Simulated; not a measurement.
**What is wrong with this input? (CaGe$_{2}$)**

The input below was meant for crystalline CaGe$_{2}$, with PBE, plane waves and PAW.

```yaml
crystal:
  lattice:
    - [1.9876862757, 1.1475912063, 5.24761059]
    - [-1.9876862757, 1.1475912063, 5.24761059]
    - [0.0, -2.2951824126, 5.24761059]
  atoms:
    - { symbol: Ca, position: [0.0, 0.0, 0.0], spin: 2.0 }
    - { symbol: Ge, position: [0.798524, 0.798524, 0.798524] }
    - { symbol: Ge, position: [0.201476, 0.201476, 0.201476] }
basis:
  ecutwfc: 420
kpoints:
  mp_grid: { grid: [12, 12, 12] }
hamiltonian:
  xc: pbe
scf:
  occupations: { method: gaussian, width: 0.1 }
output:
  forces: true
  stress: true
  eigenvalues: true
  populations: true
magnetization:
  spin_polarized: false
```

The program printed:

```text
Error: inconsistent input (magnetization.spin_polarized): false but per-atom `spin:`, `per_species`, `initial_magnetization`, `magnetic_field`, or `spin_locking` is set
```

Question: Which fault does the input hold?
A. No empty bands beside a smearing
B. Plain mixing at a large step in a long cell
C. A Hubbard U on a species that isn't in the cell
D. Starting moments without spin polarisation
E. Cartesian positions typed as fractional ones

Answer: D. Moments need two spin channels. The cure is the moments removed, as this run is meant to be without spin (a magnetic crystal would need spin polarisation switched on instead).

Mended input, as a difference:

```diff
 crystal:
   atoms:
-    - { symbol: Ca, position: [0.0, 0.0, 0.0], spin: 2.0 }
+    - { symbol: Ca, position: [0.0, 0.0, 0.0] }
-magnetization:
-  spin_polarized: false
```

Result of the mended run: a pressure of 1.28 GPa, a largest force of 0.186 eV/Å, no gap.